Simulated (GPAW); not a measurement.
**TiTe in GPAW: convergence with density grid spacing (A)**

Input of the first run (density grid spacing (A) 0.24); the others differ in this setting and in those tied to it:

Contents of run.py:

```python
from ase.dft.bandgap import bandgap
from ase.io import read, write
from ase.units import GPa
from gpaw import GPAW, PW

atoms = read('TiTe.xyz')

calc = GPAW(mode=PW(600),
            h=0.24,
            xc='PBE',
            kpts={'size': (5, 5, 3), 'gamma': True},
            occupations={'name': 'fermi-dirac', 'width': 0.05},
            nbands=34,
            convergence={'density': 1e-05, 'energy': 1e-05},
            maxiter=100,
            txt='gpaw.txt')
atoms.calc = calc
energy = atoms.get_potential_energy()
forces = atoms.get_forces()
stress = atoms.get_stress()
calc.write('gs.gpw')
write('result.traj', atoms)
print(f'Energy: {energy:.6f} eV')
print('Forces (eV/A):')
print(forces.round(4))
print('Stress (GPa):', (stress / GPa).round(3))
print('Fermi level:', round(calc.get_fermi_level(), 4), 'eV')
print(f'Gap: {bandgap(calc)[0]:.4f} eV, direct: {bandgap(calc, direct=True)[0]:.4f} eV')
```

File TiTe.xyz:

```xyz
4
Lattice="3.8420000000 0.0000000000 0.0000000000 -1.9210000000 3.3272696013 0.0000000000 0.0000000000 0.0000000000 6.4030000000" Properties=species:S:1:pos:R:3 pbc="T T T"
Te     1.9210000002      1.1090898670      4.8022500000
Te    -0.0000000002      2.2181797343      1.6007500000
Ti     0.0000000000      0.0000000000      3.2015000000
Ti     0.0000000000      0.0000000000      0.0000000000
```

Potentials or basis: GPAW PAW data sets (gpaw-data 1.2.1), pw.

The run is started by

```bash
$ OMP_NUM_THREADS=1 python run.py
```

Hardware: 1 thread of Arm Neoverse V1 (shared host).

```tsv
density grid spacing (A)	energy less the tightest run, at zero smearing (meV/atom)	pressure (GPa)	SCF cycles	CPU time (s)	peak memory (GiB)
0.24	1.45	7.19	11	21	0.17
0.2	0.07	7.35	11	21	0.17
0.17	0.03	7.35	12	31	0.2
0.15	0.02	7.35	12	42	0.22
0.13	0.01	7.35	12	53	0.25
0.11	0.00	7.35	11	76	0.32
0.09	0.00	7.35	12	130	0.52
```

Against the tightest run, the energy stays within 1 meV/atom from 0.2 on; the pressure stays within 0.1 GPa from 0.2 on. The tightest run that finished is the yardstick and may itself not be fully converged.

Caveat, for the tightest run too: the k mesh is coarse (spacing up to 0.38 Å⁻¹), so the values aren't converged. The run has no spin-orbit coupling, so splittings on Te are missing.
